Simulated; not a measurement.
## LaLuO3: field gradients at two levels of theory

Cell: a computed structure from the Materials Project (it need not be an observed phase).

Space group Pnma (No. 62); a = 5.9711, b = 8.3219, c = 5.7862 Å.

| site | Wyckoff | site symmetry | x | y | z |
| --- | --- | --- | --- | --- | --- |
| La | 4c | .m. | 0.9512 | 0.7500 | 0.0140 |
| Lu | 4b | -1 | 0.0000 | 0.5000 | 0.5000 |
| O9 | 8d | 1 | 0.3029 | 0.0618 | 0.6955 |
| O15 | 4c | .m. | 0.4518 | 0.2500 | 0.1167 |

One atom of each set is listed.

First run. Computed with an electronic-structure code: DFT, PBE, plane waves and PAW, scalar-relativistic, 420 eV cutoff, Γ-centred 4×3×4 k-points, Fermi–Dirac smearing 0.02 eV.

| site | V_zz (10²¹ V/m²) | η |
| --- | --- | --- |
| La | -14.31 | 0.35 |
| Lu | 6.03 | 0.60 |
| O9 | 2.43 | 0.19 |
| O15 | 0.84 | 0.26 |

Second run. The same atoms and settings, except that the functional is r2SCAN and the cutoff is 500 eV.

**Question.** What does the second run give?

**Answer.** 

```
site    V_zz     η  change of V_zz
  La  -14.56  0.35           -0.25
  Lu    5.81  0.64           -0.22
  O9    2.46  0.21           +0.03
 O15    0.88  0.52           +0.04
```

The largest change of V_zz is on La, from -14.31 to -14.56. The whole tensor moves most on Lu, by 0.45 along its most changed direction. In per cent, |V_zz| changes by +2 on La, -4 on Lu, +1 to +4 on O (all sites that start above 0.5). Where |V_zz| stays above 0.1, η moves most on O15, from 0.26 to 0.52.

Without spin–orbit coupling the gradients at and beside Lu can be off by some per cent, at some sites by more.
For the first run: At this cell the PBE pressure is 6 GPa, so with PBE the cell would grow if it were relaxed. The entry's cell may itself be off.

Timing: of two timed runs behind this (inputs of 20 atoms), the shorter took 56 s of wall time and the longer 1.8 min, on one thread of Intel Xeon Platinum 8375C (Ice Lake). Launch command: `dft run input.yaml --threads 1 --pin off --max-ram 2560MiB --backend cpu --events-out ev --progress --plain --runs-dir out`. The hosts were shared, so the times are rough. The program was a development build.
